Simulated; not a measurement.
**BaC2: convergence with ecutfock ratio**

Input of the first run (ecutfock ratio 1); the others differ in this setting and in those tied to it:

input.yaml

```yaml
crystal:
  lattice:
    - [-2.203521, 2.203521, 3.634493]
    - [2.203521, -2.203521, 3.634493]
    - [2.203521, 2.203521, -3.634493]
  atoms:
    - { symbol: Ba, position: [0.0, 0.0, 0.0] }
    - { symbol: C, position: [0.412992, 0.412992, 0.0] }
    - { symbol: C, position: [0.587008, 0.587008, 0.0] }
hamiltonian:
  xc: hse06
  pseudopotentials: { kind: paw }
kpoints:
  mp_grid: { grid: [5, 5, 5] }
scf:
  occupations: { method: fermi_dirac, width: 0.05 }
  exx: { ecutfock_ratio: 1 }
output:
  forces: true
  stress: true
  eigenvalues: true
```

Potentials or basis: built-in PAW.

Run with:

```console
$ dft run input.yaml --threads 2 --pin off --max-ram 5632MiB --backend cpu --events-out ev --progress --plain --runs-dir out
```

The cell comes from a database or a generator and needn't be the stable form of this composition.

Hardware: 2 threads of Arm Neoverse V1, with other jobs on the host.

| ecutfock ratio | energy less the tightest run, at zero smearing (meV/atom) | largest force (eV/Å) | SCF cycles | CPU time (s) | peak memory (GiB) |
| --- | --- | --- | --- | --- | --- |
| 1 | 0.90 | 0.923 | 13 | 39 | 1.1 |
| 2 | 0.01 | 0.927 | 13 | 50 | 1.2 |
| 3 | 0.00 | 0.926 | 13 | 54 | 1.4 |
| 4 | 0.00 | 0.926 | 13 | 54 | 1.4 |

Against the tightest run, the energy stays within 1 meV/atom from 1 on; the largest force stays within 0.005 eV/Å from 1 on. The tightest run that finished is the yardstick and may itself not be fully converged.

Caveat, for the tightest run too: odd divisions of the mesh miss points on the zone boundary, where band edges often lie, so the gap on the mesh can be too wide; spin-orbit coupling is left out, which moves the levels of the heavy elements; the PAW data sets come from PBE, with cores solved anew for the run's functional, which leaves a small shift of forces and pressure.
